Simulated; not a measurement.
The system is TiAu.

```xyz
2
Lattice="3.2540 0.0000 0.0000 0.0000 3.2540 0.0000 0.0000 0.0000 3.2540" Properties=species:S:1:pos:R:3 pbc="T T T"
Au    0.0000    0.0000    0.0000
Ti    1.6270    1.6270    1.6270
```

Measurements of this composition are mostly on another form, of space group No. 51.

Below is the output of the program for this cell. Logs are shortened: lines on timing, memory, paths and dates and some standing lists are left out, and cuts for length are marked.

```text
Warning: output.stress: scf.convergence.dr2_threshold = 1e-7 eV (the SCF's general default) is looser than the 2e-10 eV advised for a printed stress (1e-10 eV for each atom of the cell: 2). What an SCF threshold leaves in a stress goes as its square root, and in the free energy as the threshold itself, and one threshold admits the most on a small cell: of the crystals measured, under no hybrid functional and no lock of the moments, on runs that ended without the residual-converged pass, on stresses that held no estimate of that error, the worst erred by over 100 MPa in a component at 1e-7 eV an atom and by under 5 at 1e-10. Set scf.convergence.dr2_threshold to 2e-10 eV or tighter. The threshold is an SCF's pass mark: one that does not reach it within its budget of iterations ends unconverged, or closes short of it on a stop that the run arms, and scf.convergence.dr2_threshold's page says what that costs each kind of run
Warning: output.stress: scf.exx.energy_threshold = 1e-6 eV is looser than the 2e-8 eV advised for a stress under a hybrid functional (1e-8 eV for each atom of the cell: 2). Every SCF of the exchange loop can meet its threshold on dr2 while the loop round them stops early: no threshold on dr2 bounds what that leaves in the stress. Set scf.exx.energy_threshold to 2e-8 eV or tighter. The threshold is the loop's pass mark: a loop that does not reach it within its budget of cycles ends unconverged, and scf.exx.energy_threshold's page has the law
GPUs: using 1 of 1 available (devices: 1).
Engine: dft, x86_64-unknown-linux-gnu
Pseudopotentials: kind: paw_fr
Pseudopotential: Au, paw_fr, valence charge 19, recommended cutoff 420 eV (normal), Au.paw#standard-fr
Pseudopotential: Ti, paw_fr, valence charge 12, recommended cutoff 420 eV (normal), Ti.paw#standard-fr
Functional definition: PBE0
  parameter a = 0.25
  parameter kappa = 0.804
  parameter beta = 0.06672455060314922
  exchange = (1 - a)*pbe_x(kappa = kappa, mu = beta*pi^2/3) + a*exact_x
  correlation = pbe_c(beta = beta)
non-collinear run that drives no moment, with spin-orbit: no starting moment large enough to seed its density (crystal.atoms[].spin), no starting occupations that ask for one, no magnetisation constraint and no magnetic field, so the semilocal B_xc is pinned to zero
[... 150 lines left out ...]
  E_xc         = -252.500286
  E_vxc        = -307.953064  (∫ρ·V_xc dr)
  E_exx        = -122.312189  (= α·E_x^exact, valence–valence)
  E_paw        = -10705.839426  (= ΣΔE_a)
  E_vpaw       = -453.593400  (= ΣTr[D̂ρ^β])
  E_aug_tail   = 0.001465  (compensation charges beyond the density's cutoff)
  E_ewald      = -3979.413339
  E_core_change = -2.057999  (= ΣΔE_core)
  E_smearing   = -0.009919  (= −TS)
  E_closure    = 0.000000  (closes the sum)
  Σ components = -15662.295889   (vs F -15662.295889, Δ=0.00e0)
--- Forces (eV/Å), atoms counted from 1 ---
  atom   1  Au     0.00000000     0.00000000     0.00000000
  atom   2  Ti    -0.00000000    -0.00000000     0.00000000
  max |Σ_I F_I| component: 1.33e-25 eV/Å
--- Stress (GPa, compression-positive) ---
       -3.109877      -0.000000       0.000000
        0.000000      -3.109877       0.000000
        0.000000       0.000000      -3.109877
  P = ⅓ Tr σ = -3.1099 GPa (-31.099 kbar)
--- Band table (eV; the first three rows and the last of 10) ---
  k-point 0: bands = ["-93.7583", "-93.7583", "-56.3318", "-56.3318", "-45.6730", "-45.6730", "-39.5555", "-39.5555", "-39.5555", "-39.5555", "-20.5830", "-20.5830", "-19.9935", "-19.9935", "-19.9935", "-19.9935", "7.0278", "7.0278", "9.2445", "9.2445", "9.2445", "9.2445", "11.5418", "11.5418", "11.5418", "11.5418", "12.3334", "12.3334", "17.9215", "17.9215", "17.9215", "17.9215", "20.2233", "20.2233", "20.2233", "20.2233", "20.3080", "20.3080", "23.7725", "23.7725"]
  k-point 1: bands = ["-93.7581", "-93.7581", "-56.3330", "-56.3330", "-45.6666", "-45.6666", "-39.5681", "-39.5681", "-39.5529", "-39.5529", "-20.6073", "-20.6073", "-20.0441", "-20.0441", "-19.9876", "-19.9876", "8.1371", "8.1371", "9.4865", "9.4865", "9.7952", "9.7952", "11.4449", "11.4449", "11.5818", "11.5818", "12.2931", "12.2931", "16.9978", "16.9978", "17.0580", "17.0580", "18.9750", "18.9750", "19.0651", "19.0651", "19.9504", "19.9504", "21.6445", "21.6445"]
  k-point 2: bands = ["-93.7577", "-93.7577", "-56.3342", "-56.3342", "-45.6613", "-45.6613", "-39.5796", "-39.5796", "-39.5504", "-39.5504", "-20.6361", "-20.6361", "-20.0907", "-20.0907", "-19.9850", "-19.9850", "9.2652", "9.2652", "9.7334", "9.7334", "10.8772", "10.8772", "11.5609", "11.5609", "12.2837", "12.2837", "12.3708", "12.3708", "14.0671", "14.0671", "16.4571", "16.4571", "18.1048", "18.1048", "18.2856", "18.2856", "19.6428", "19.6428", "20.9783", "20.9783"]
  k-point 9: bands = ["-93.7569", "-93.7569", "-56.3414", "-56.3414", "-45.6372", "-45.6372", "-39.5911", "-39.5911", "-39.5911", "-39.5911", "-20.6885", "-20.6885", "-20.1081", "-20.1081", "-20.1081", "-20.1081", "9.6439", "9.6439", "9.6439", "9.6439", "10.6480", "10.6480", "12.8319", "12.8319", "12.8319", "12.8319", "14.0207", "14.0207", "14.8061", "14.8061", "14.8061", "14.8061", "20.6846", "20.6846", "20.6846", "20.6846", "20.7117", "20.7117", "25.4143", "25.4143"]
```

Question: What input gives this log?

Answer: Single point with PBE0, spin-orbit coupling, no magnetisation. The files as run (others can give the same):

input
```
crystal:
  lattice:
    - [3.254, 0.0, 0.0]
    - [0.0, 3.254, 0.0]
    - [0.0, 0.0, 3.254]
  atoms:
    - { symbol: Au, position: [0.0, 0.0, 0.0] }
    - { symbol: Ti, position: [0.5, 0.5, 0.5] }
hamiltonian:
  xc: pbe0
  pseudopotentials: { kind: paw_fr }
magnetization:
  noncollinear: true
  spin_orbit: true
kpoints:
  mp_grid: { grid: [4, 4, 4] }
scf:
  occupations: { method: fermi_dirac, width: 0.05 }
output:
  forces: true
  stress: true
  eigenvalues: true
```

Caveat: the k mesh is coarse (spacing up to 0.48 Å⁻¹), so the values aren't converged, least of all with exact exchange; the PAW data sets come from PBE, with cores solved anew for the run's functional, which leaves a small shift of forces and pressure; the thresholds are loose for stress.

Time and hardware: the PBE0 single point with spin-orbit coupling behind this (2 atoms in its input) needed 75 s (wall time) on one NVIDIA H100 GPU, with 2 threads of AMD EPYC 7R13 (Zen 3). The host was shared, and the program was a development build.
